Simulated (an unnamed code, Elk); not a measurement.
# S L2,3-edge absorption of CdS

```
Cd S
1.0
     0.00000    2.91000    2.91000
     2.91000    0.00000    2.91000
     2.91000    2.91000    0.00000
Cd S
1 1
Direct
  0.00000 0.00000 0.00000
  0.75000 0.75000 0.75000
```

Atoms are numbered in the order listed.

Conventional cell: a = 5.820 Å, b = 5.820 Å, c = 5.820 Å, α = 90.00°, β = 90.00°, γ = 90.00°. Cd (atom 1) has 4 S at 2.52 Å as nearest neighbours. S (atom 2) has 4 Cd at 2.52 Å as nearest neighbours.

The cell is COD entry 1011260, as deposited and not checked against the literature; nothing was relaxed. It is an old determination, and later ones may differ.

Computed with DFT, PBE, all-electron APW+lo, Dirac cores, scalar-relativistic bands with second-variational spin-orbit coupling in Elk 11.2.3 with local patches.

Settings: a Γ-centred 8×8×8 k mesh, Fermi–Dirac smearing of 0.272 eV, R·Kmax = 8 on the mean sphere radius, lmax = 10, no spin polarisation; Elk's stock basis has no local orbital for empty d or f shells, so empty levels can lie too high; the unnamed code's LAPW agrees with Elk's plain run of this crystal within 0.15 eV in the gap (where the two part, Elk's levels and gaps are left out); second-variational spin–orbit splittings of p shells run somewhat low.

The S 2p shell is put among the bands by a local orbital, and Im ε is summed over dipole transitions between independent particles: no core hole and no many-body shifts, Lorentzian width 0.27 eV, then smoothed by a Gaussian of σ = 0.45 eV. The mean is that of the xx, yy and zz components. Energies count from the threshold (the core level to the lowest empty state), 150 eV on the Kohn–Sham scale; measured edges lie higher. Transitions from the deeper spin–orbit partner start 1.3 eV higher, and overlap the range shown. Heights depend on the basis. Peak positions grow less certain, by 1 to 2 eV, past some 12 eV over an onset, and fine ripples come from the finite k mesh.

Intensity scaled to 100 at the maximum of the mean:

```csv
E − threshold (eV),mean
-1.4,3
-0.9,3
-0.5,3
0.0,4
0.5,6
1.0,10
1.4,16
1.9,25
2.4,35
2.9,44
3.3,47
3.8,46
4.3,45
4.8,45
5.2,46
5.7,53
6.2,58
6.6,55
7.1,53
7.6,50
8.1,45
8.5,44
9.0,47
9.5,47
10.0,48
10.4,54
10.9,61
11.4,71
11.9,84
12.3,96
12.8,100
13.3,93
13.8,87
14.2,82
14.7,79
15.2,78
15.7,74
16.1,68
16.6,64
17.1,61
17.6,59
```

List the distinct peaks of the mean spectrum (prominence of 5 units or more within this range), on the full energy grid.

6.2 eV (58), 12.7 eV (100).

Wall time with 2 atoms in the input: unnamed code, 21 s on one thread of Arm Neoverse V2. Some hosts were shared with other jobs. The unnamed code was a development build.
